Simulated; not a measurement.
# Where the states of CaHg2 lie

```
Ca Hg
1.0
     5.40581    0.00000    0.00000
    -2.70290    4.68157    0.00000
     0.00000    0.00000    3.58987
Ca Hg
1 2
Cartesian
  0.0000 0.0000 0.0000
  2.7029 1.5605 3.3990
  0.0000 3.1210 0.1909
```

Structure from Materials Project entry mp-1009651 (possibly hypothetical), not relaxed further.

No spin–orbit coupling, which matters for the heavy atoms here.

Theory: DFT, r2SCAN, all-electron LAPW, scalar-relativistic.

The runs use a Γ-centred 9×9×11 k mesh, Fermi–Dirac smearing of 0.05 eV, basis error target 1 meV/atom, no spin polarisation.

States per eV and cell, averaged over 0.6 eV, from -8.2 to 3.0 eV, with energies (bin centres) from the Fermi level; empty bins are left out. The partial columns, the largest 3 alone, are projections on Löwdin-orthogonalised atomic shells (those that the program's projection atoms carry: the occupied ones and, for some elements, an empty d or f shell; other empty shells have no column), summed over atoms of an element. Weights on diffuse s and p shells depend on that basis and aren't pure angular character.

```csv
E (eV),total,Hg 5d,Hg 6s,Ca 4s
-8.0,10.87,10.29,0.46,0.08
-7.4,15.32,14.96,0.25,0.06
-6.8,7.68,7.35,0.22,0.09
-6.2,0.70,0.15,0.44,0.10
-5.6,0.82,0.13,0.59,0.08
-5.0,1.02,0.12,0.76,0.10
-4.4,1.05,0.09,0.84,0.08
-3.8,0.79,0.04,0.66,0.04
-3.2,0.74,0.03,0.61,0.04
-2.6,0.50,0.01,0.40,0.02
-2.0,0.60,0.01,0.30,0.14
-1.4,0.57,0.01,0.12,0.23
-0.8,1.43,0.01,0.09,0.32
-0.2,1.42,0.01,0.08,0.26
0.4,2.29,0.01,0.17,0.51
1.0,1.71,0.01,0.07,0.17
1.6,2.11,0.01,0.09,0.11
2.2,3.76,0.02,0.05,0.09
2.8,3.45,0.02,0.06,0.10
```

(1) Where is the centre of the filled Hg 5d states between -14 eV and the top of the filled states?

Results:

(1) -7.42 eV from the Fermi level.

Timing: the run behind this (3 atoms in its input) took 61 s (wall time) on one thread (processor not recorded). Launch command: `dft run input.yaml --threads 1 --pin off --max-ram 3072MiB --backend cpu --events-out ev --progress --plain --runs-dir out`. The program was a development build.
